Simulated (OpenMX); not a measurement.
Nb3Si:

```
Nb Si
1.0
     4.22000    0.00000    0.00000
     0.00000    4.22000    0.00000
     0.00000    0.00000    4.22000
Nb Si
3 1
Direct
  0.50000 0.50000 0.00000
  0.50000 0.00000 0.50000
  0.00000 0.50000 0.50000
  0.00000 0.00000 0.00000
```

Base run:

| Item | Value |
| --- | --- |
| Program | OpenMX 3.8.5 |
| Functional | PBE |
| Dispersion | D4 |
| Potentials or basis | OpenMX 2013 PBE set, Nb7.0-s3p2d2, Si7.0-s2p2d1, grid cutoff 400 Ry |
| k mesh | 5 × 5 × 5 |
| Occupations | fermi-dirac, width 0.05 eV |
| Spin | no spin polarisation |

Its results: band gap on the k mesh none (metal or under the smearing width); pressure -16.9 GPa.

Question: After a change of settings the same cell gave: band gap on the k mesh none (metal or under the smearing width); pressure -18.3 GPa. Which change was it?
A. dispersion from D4 to D3
B. dispersion from D4 to none
C. dispersion from D4 to D3(BJ)

Answer: A.

Caveats: the basis of atomic orbitals isn't converged, which shifts pressures, moduli and gaps; pairwise dispersion overbinds metals, which lowers pressure and volume.

Wall times with 4 atoms in the input: PBE+D4 single point, 2.8 min; PBE+D3 single point, 2.9 min; PBE+D3(BJ) single point, 2.9 min; PBE single point, 3.1 min. They ran on one thread of AMD EPYC 7R43 (Zen 3). Each time covers all that its run computed. The hosts were shared with other jobs.
